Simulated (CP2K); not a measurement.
SiO2:

```
CELL_PARAMETERS angstrom
5.28392 0.00000 0.00000
-0.69844 5.23756 0.00000
-0.69844 -0.79776 5.17645
ATOMIC_POSITIONS crystal
Si 0.28433 0.50000 0.71567
Si 0.50000 0.71567 0.28433
Si 0.71567 0.28433 0.50000
O 0.33352 0.66648 0.00000
O 0.66648 0.00000 0.33352
O 0.00000 0.33352 0.66648
O 0.69051 0.50000 0.30949
O 0.50000 0.30949 0.69051
O 0.30949 0.69051 0.50000
```

The cell comes from a database or a generator and needn't be the stable form of this composition.

Base run:

| Item | Value |
| --- | --- |
| Program | CP2K 2026.2 |
| Functional | PBE |
| Dispersion | D3(BJ) |
| Potentials or basis | POTENTIAL_UZH Si GTH-PBE-q4, O GTH-PBE-q6; DZVP-MOLOPT-PBE-GTH basis |
| Density cutoff | 8163 eV |
| k mesh | 4 × 4 × 4 |
| Occupations | fermi-dirac, width 0.05 eV |
| Spin | no spin polarisation |

Its results: band gap on the k mesh 6.48 eV, direct; pressure 2.9 GPa; largest force 0.397 eV/Å.

The run is repeated on the same cell with these changes: dispersion from D3(BJ) to none. What comes out?

Band gap on the k mesh 6.48 eV, direct; pressure 4.0 GPa; largest force 0.393 eV/Å.

Dispersion adds attraction, which lowers the pressure at fixed volume and, as a term added to the energy, leaves the levels alone.

Caveats: the basis of atomic orbitals isn't converged, which shifts pressures, moduli and gaps.

A k mesh can miss the band edges.

Wall-clock times with 9 atoms in the input: PBE+D3(BJ) single point, 61 s; PBE single point, 64 s. They ran on 2 MPI ranks of Intel Xeon Platinum 8259CL (Skylake/Cascade Lake). Launch command: `OMP_NUM_THREADS=1 mpirun -n 2 cp2k.psmp -i sio2_scf.inp -o sio2_scf.out`. The times give a sense of scale, and aren't a controlled comparison. The hosts were shared, so the times are rough.
